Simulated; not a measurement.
Input and command of a plane-wave DFT calculation:

```yaml
crystal:
  lattice:
    - [-4.51, 4.51, 8.39]
    - [4.51, -4.51, 8.39]
    - [4.51, 4.51, -8.39]
  atoms:
    - { symbol: Ba, position: [0.0, 0.0, 0.0] }
    - { symbol: Ba, position: [0.5, 0.5, 0.0] }
    - { symbol: Ba, position: [0.8138, 0.3138, 0.8324] }
    - { symbol: Ba, position: [0.3138, 0.4814, 0.5] }
    - { symbol: Ba, position: [0.4814, 0.9814, 0.1676] }
    - { symbol: Ba, position: [0.9814, 0.8138, 0.5] }
    - { symbol: Ba, position: [0.6862, 0.5186, 0.5] }
    - { symbol: Ba, position: [0.1862, 0.6862, 0.1676] }
    - { symbol: Ba, position: [0.0186, 0.1862, 0.5] }
    - { symbol: Ba, position: [0.5186, 0.0186, 0.8324] }
    - { symbol: Sn, position: [0.8832, 0.3832, 0.2664] }
    - { symbol: Sn, position: [0.3832, 0.1168, 0.5] }
    - { symbol: Sn, position: [0.1168, 0.6168, 0.7336] }
    - { symbol: Sn, position: [0.6168, 0.8832, 0.5] }
    - { symbol: Sn, position: [0.25, 0.25, 0.0] }
    - { symbol: Sn, position: [0.75, 0.75, 0.0] }
basis:
  ecutwfc: 420
kpoints:
  mp_grid: { grid: [6, 6, 6] }
hamiltonian:
  xc: pbe
scf:
  occupations: { method: gaussian, width: 0.1 }
output:
  forces: true
  stress: true
  eigenvalues: true
relax:
  adjacent_minimum: "off"
  f_tol: 0.01
  max_steps: 80
  cell: { stress_tol: 0.05 }
```

```bash
dft run input.yaml --threads 1 --pin off --max-ram 2560MiB --backend cpu --events-out ev --progress --plain --runs-dir out
```

Processor: Intel(R) Xeon(R) 6975P-C (Granite Rapids), 1 thread, on a host shared with other jobs.

Question: Estimate time, memory and problem size.

Answer: About 9.7 min on 1 thread of Intel(R) Xeon(R) 6975P-C (Granite Rapids) (shared host), peak memory 1.9 GiB. It solves 111 bands at 30 k points (the mesh reduced by the symmetry that the task leaves, which can be less than the crystal's) with about 13801 plane waves (on the last cell), in 36 SCF iterations over 5 ionic steps.
